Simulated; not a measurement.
## Cs4TlSbCl12 — ³⁷Cl nuclear quadrupole resonance

Cell: a Materials Project structure (computed, not necessarily an observed phase).

Space group I4_1/amd:1 (No. 141); a = 10.5519, c = 21.0124 Å.

```
site  Wyckoff  site symmetry       x       y       z
  Cs      16f            .2.  0.2766  0.2500  0.6250
  Tl       4a           -4m2  0.0000  0.0000  0.0000
  Sb       4b           -4m2  0.5000  0.0000  0.2500
Cl13      16h            .m.  0.5000  0.2480  0.7541
Cl14      16h            .m.  0.0000  0.2270  0.5010
Cl18       8e           2mm.  0.0000  0.5000  0.1257
Cl21       8e           2mm.  0.5000  0.0000  0.1361
```

One atom of each set is listed; the run and its k-mesh use a cell of 36 atoms with edges of 12.89, 12.89, 12.89 Å.

The numbers come from a DFT calculation (PBE, plane waves and PAW, scalar-relativistic, 420 eV cutoff, Γ-centred 4×4×4 k-points, Fermi–Dirac smearing 0.02 eV).

³⁷Cl: I = 3/2, Q = -63.93 mb (year-2017 value). Static lattice, zero field.

**Question.** At which frequencies do the ³⁷Cl NQR lines lie?

**Answer.** For I = 3/2 there is one line, ν = (|C_Q|/2)(1 + η²/3)^½.

| site | atoms | V_zz (10²¹ V/m²) | C_Q (MHz) | η | line frequencies (MHz) |
| --- | --- | --- | --- | --- | --- |
| Cl13 | 8 | 12.64 | -19.5 | 0.02 | 9.77 |
| Cl14 | 8 | 24.2 | -37.4 | 0.00 | 18.7 |
| Cl18 | 4 | 12.48 | -19.3 | 0.04 | 9.65 |
| Cl21 | 4 | 24.5 | -37.8 | 0.00 | 18.9 |

**Question.** And for ³⁵Cl (I = 3/2, Q = -81.12 mb) on Cl21?

**Answer.** C_Q scales with Q to -48.0 MHz, with lines at 24.0 MHz.

At Cl13 and Cl18 V_zz points along its bond to Tl (within 2°) in each case. At Cl14 and Cl21 V_zz points along its bond to Sb (within 1°) in each case.

The largest force is 0.3 eV/Å, so the atoms aren't at the calculated equilibrium and relaxing them would move these values. Without spin–orbit coupling the gradients at and beside Tl can be off by some per cent, at some sites by more.

The run behind this (36 atoms in its input) took 9.9 min of wall time on one thread of Intel Xeon at 2.5 GHz (Skylake/Cascade Lake), with a peak memory of 2.7 GiB. Launch command: `dft run input.yaml --threads 1 --pin off --max-ram 3072MiB --backend cpu --events-out ev --progress --plain --runs-dir out`. The host was shared, and the program was a development build.
